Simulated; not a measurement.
LiMg (C2/m): electronic heat capacity and spin susceptibility from the density of states

Method: DFT r2SCAN, scalar-relativistic, plane waves, PAW.

Settings: cutoff 500 eV, Γ-centred mesh 14×14×10 on the computed 4-atom cell, Gaussian smearing of 0.10 eV; no spin polarisation.

Relaxed cell: C2/m, a = 10.854 Å, b = 3.437 Å, c = 4.889 Å, α = 90.00°, β = 116.54°, γ = 90.00°, 4 atoms in the primitive cell. Whether it is the stable form of this composition wasn't checked.

The density of states at the Fermi level is 1.531 states/eV in the cell of 4 atoms (2 formula units; both spins, tetrahedra on a 21×21×15 mesh).

Problem. What Sommerfeld coefficient and Pauli susceptibility does this give?

Solution. Per formula unit N(E_F) = 0.766 states/eV. γ = (π²/3) k_B² N(E_F) N_A = 2.357 mJ/(mol K²) per state/eV, so γ = 1.8 mJ/(mol K²), a mole of formula units. χ_P = μ_B² N(E_F) N_A = 3.23×10⁻⁵ emu/mol per state/eV gives 2.5×10⁻⁵ emu/mol. This is the bare band result: a measured γ of the same phase is as a rule larger by a factor 1 + λ from phonons and spin fluctuations, the spin part of χ is larger by the Stoner factor, and a measured χ also holds orbital and core terms. N(E_F) at one energy is sensitive to the mesh where the density of states has sharp peaks.

Cost: 1 run of about 4.9 core-minutes, on Arm Neoverse V1 (shared hosts).